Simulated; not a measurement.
# LuF3 (P-3m1): other levels of theory at one geometry

How much do the gap and the pressure of LuF3 (P-3m1) depend on the functional and spin–orbit coupling?

Program: an electronic-structure code. Level of theory: DFT at several levels, plane waves, PAW. These are calculated values, not measurements.

## 1. The structure to begin with

The structure is trigonal, space group P-3m1 (No. 164). Conventional cell: a = 3.926 Å, b = 3.926 Å, c = 4.309 Å, α = 90.00°, β = 90.00°, γ = 120.00°. Around F (site symmetry 3m) lie 3 Lu at 2.31 Å. F (site symmetry -3m) has 2 Lu at 2.15 Å as nearest neighbours. Lu (site symmetry -3m) is surrounded by 8 F at 2.15 to 2.31 Å.

Coordinates:

```cif
data_structure
_symmetry_space_group_name_H-M 'P-3m1'
_symmetry_Int_Tables_number 164
_cell_length_a 3.9259
_cell_length_b 3.9259
_cell_length_c 4.3092
_cell_angle_alpha 90.000
_cell_angle_beta 90.000
_cell_angle_gamma 120.000
_cell_volume 57.52
loop_
_atom_site_label
_atom_site_type_symbol
_atom_site_symmetry_multiplicity
_atom_site_Wyckoff_symbol
_atom_site_fract_x
_atom_site_fract_y
_atom_site_fract_z
_atom_site_occupancy
F1 F 2 d 0.33333 0.66667 0.60474 1
F2 F 1 a 0.00000 0.00000 0.00000 1
Lu1 Lu 1 b 0.00000 0.00000 0.50000 1
```

An earlier run at PBE left this cell at 14.380 Å³/atom and 0.03 GPa (10×10×8 mesh), gap on the mesh 6.77 eV.

Levels to run: PBE+SOC; r²SCAN; PBEsol; LDA; HSE06. Hardware: 2 threads of Intel Xeon Platinum 8488C (Sapphire Rapids), shared host.

## 2. PBE+SOC

input.yaml reads:

```yaml
crystal:
  lattice:
    - [3.92594526, 0.0, 0.0]
    - [-1.96297263, 3.3999683291, 0.0]
    - [0.0, 0.0, 4.3091812136]
  atoms:
    - { symbol: F, position: [0.3333333333, 0.6666666667, 0.6047354755] }
    - { symbol: F, position: [0.6666666667, 0.3333333333, 0.3952645245] }
    - { symbol: F, position: [0.0, 0.0, 0.0] }
    - { symbol: Lu, position: [0.0, 0.0, 0.5] }
basis:
  ecutwfc: 420
  ecutrho_ratio: 4
kpoints:
  mp_grid: { grid: [10, 10, 8] }
hamiltonian:
  xc: pbe
scf:
  occupations: { method: gaussian, width: 0.05 }
output:
  forces: true
  stress: true
  eigenvalues: true
  populations: true
  hubbard: { sites: [{ species: Lu, l: f }] }
  dos: { projected: true, de: 0.02 }
  write_density: true
  write_potential: true
  elf: true
  volumetric_format: npy
magnetization:
  noncollinear: true
  spin_orbit: true
```

Started as:

```
dft run input.yaml --threads 2 --pin off --max-ram 3072MiB --backend cpu --events-out ev --progress --plain --runs-dir out
```

The runs that follow: r²SCAN; PBEsol; LDA; HSE06.

Before running it: what results should come out? Wanted: for each run, gap less HSE06's; pressure.

The runs gave:

| level | mesh | gap on the mesh (eV) | gap less HSE06's (eV) | pressure (GPa) | time |
| --- | --- | --- | --- | --- | --- |
| PBE | 10×10×8 | 6.77 | -2.49 | 0.0 | 23 s* |
| LDA | 10×10×8 | 6.42 | -2.84 | -9.1 | 3.8 s |
| PBEsol | 10×10×8 | 6.62 | -2.63 | -4.4 | 3.8 s |
| PBE+SOC | 10×10×8 | 6.44 | -2.82 | -0.1 | 31 s* |
| r²SCAN | 10×10×8 | 7.27 | -1.98 | -4.1 | 8.1 s |
| HSE06 | 6×6×4 | 9.25 | 0 | -2.4 | 36 s |

Times are on 2 threads of Intel Xeon Platinum 8488C (Sapphire Rapids), shared host. * Includes bands or densities of states.

The pressure runs from -9.1 GPa (LDA) to 0.0 GPa (PBE); a negative pressure means that level wants a smaller cell, a positive one a larger cell. The gap is widest with HSE06 (9.25 eV) and narrowest with LDA (6.42 eV). Spin–orbit coupling alone moves the gap by -0.33 eV. Taking HSE06 as the top rung, r²SCAN comes nearest in gap (-1.98 eV) at 16 s of CPU time against 64 s; the meshes differ, and the hybrid has no spin–orbit coupling. Total energies of different levels have different zeros and can't be compared.
